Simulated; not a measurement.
**One structure, 3 elements: NiSb, SbPd, SbPt**

Plane-wave DFT with scalar-relativistic PAW potentials, cutoff 420 eV, Γ-centred meshes chosen by cell and gap, Gaussian smearing with energies taken to zero width. Every cell was relaxed (cell and atoms) in a run of its own, within the symmetry of its start. Functional: PBE+D3(BJ).

All members share space group P6_3/mmc and the same sites; only the element on one set of sites changes (Ni, Pd, Pt). Members needn't be the stable form of their composition. Energies over the elements, where given, are against the elements' standard states in the same functional (H₂, N₂, O₂ and halogens uncorrected, Hg as a solid). The first member:

Space group P6_3/mmc (No. 194). a = 3.920 Å, b = 3.920 Å, c = 5.102 Å, α = 90.00°, β = 90.00°, γ = 120.00°
```tsv
atom	site	symmetry	x	y	z
Ni	2a	-3m.	0.0000	0.0000	0.0000
Sb	2c	-6m2	0.3333	0.6667	0.2500
```

```tsv
compound	V (Å³/atom)	a (Å)	c (Å)
NiSb	16.97	3.920	5.102
SbPt	20.68	4.169	5.496
```

Question: Predict the member with Pd.

Answer: V (Å³/atom) 20.27, a (Å) 4.088, c (Å) 5.603. Interpolating linearly in period between Ni and Pt would give 18.83 Å³/atom (7.1 % too small). Over the whole series the volume grows at each step down the group; all are metallic on the mesh. Pt is hardly larger than Pd here (20.68 against 20.27 Å³/atom), as one expects from the lanthanide contraction and relativistic shrinking of 6s.

Spin-orbit coupling is left out, which matters for the bands of heavy elements. Spin polarisation was left out, and a magnetic state may lie lower.

Timing: 4 timed runs behind this (PBE+D3(BJ) cell relaxation; inputs of 2 to 4 atoms) took 33 to 93 s of wall time each, on one thread of various Arm Neoverse and Intel Xeon processors. Launch command: `dft run input.yaml --threads 1 --pin off --max-ram 2560MiB --backend cpu --events-out ev --progress --plain --runs-dir out`. The hosts were shared, and the program was a development build.
